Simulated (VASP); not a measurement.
**AlGaN2: density of states with PBE**

AlGaN2:

```xyz
4
Lattice="3.1683 0.0000 0.0000 0.0000 3.1683 0.0000 0.0000 0.0000 4.4631" Properties=species:S:1:pos:R:3 pbc="T T T"
Al    1.5841    1.5841    2.2316
Ga    0.0000    0.0000    0.0000
N     1.5841    0.0000    3.2950
N     0.0000    1.5841    1.1681
```

The cell comes from a database or a generator and needn't be the stable form of this composition.

| Item | Value |
| --- | --- |
| Program | VASP 6.6.1 |
| Task | density of states |
| Functional | PBE |
| Potentials or basis | VASP PAW PBE potentials, release 64 (Al, Ga_d, N) |
| Cutoff | 520 eV |
| k mesh | 8 × 8 × 6 |
| Occupations | gaussian, width 0.02 eV |
| Spin | no spin polarisation |
| Dipole correction | no |
| k mesh for the DOS | 12 × 12 × 9 |
| Occupations for the DOS | tetrahedron |
| Further INCAR settings | ALGO = Normal; EDIFF = 1e-06 |

```
Valence electrons inside the program's atomic spheres : Al 0.80; Ga 11.83; N 3.78
```

Levels at points of the mesh, in eV from the valence-band top:
| k point | band 11 | band 12 | band 13 | band 14 | band 15 | band 16 |
| --- | --- | --- | --- | --- | --- | --- |
| (0.00, 0.00, 0.00) | -0.22 | 0.00 | 0.00 | 2.65 | 3.57 | 7.49 |
| (0.50, 0.00, 0.00) | -2.81 | -0.98 | -0.65 | 6.86 | 7.06 | 7.96 |
| (0.50, 0.50, 0.00) | -2.19 | -2.19 | -2.19 | 3.32 | 3.32 | 6.18 |

States per cell in windows of 1 eV (zero at the valence-band top; states under -8 eV left out):
```tsv
from (eV)	total	N3_p	N4_p	Ga2_s	Ga2_p	Ga2_d	Al1_p
-8.0	0.00	0.00	0.00	0.00	0.00	0.00	0.00
-7.0	0.17	0.02	0.02	0.04	0.01	0.00	0.01
-6.0	1.89	0.26	0.26	0.40	0.06	0.02	0.03
-5.0	1.24	0.19	0.19	0.07	0.05	0.03	0.02
-4.0	1.27	0.23	0.23	0.04	0.10	0.03	0.04
-3.0	2.44	0.52	0.52	0.04	0.19	0.05	0.10
-2.0	3.02	0.75	0.75	0.02	0.21	0.08	0.12
-1.0	1.98	0.55	0.55	0.00	0.14	0.09	0.04
0.0	0.00	0.00	0.00	0.00	0.00	0.00	0.00
1.0	0.00	0.00	0.00	0.00	0.00	0.00	0.00
2.0	0.00	0.00	0.00	0.00	0.00	0.00	0.00
3.0	0.13	0.01	0.01	0.01	0.01	0.00	0.00
4.0	0.62	0.04	0.04	0.03	0.05	0.03	0.02
5.0	1.80	0.16	0.16	0.18	0.11	0.06	0.06
6.0	1.42	0.12	0.12	0.09	0.09	0.07	0.04
7.0	1.29	0.14	0.14	0.28	0.07	0.04	0.03
```

Wall time 58 s on 1 thread of AMD EPYC 9R45 96-Core Processor (Zen 5) (shared host), peak memory 0.2 GiB.
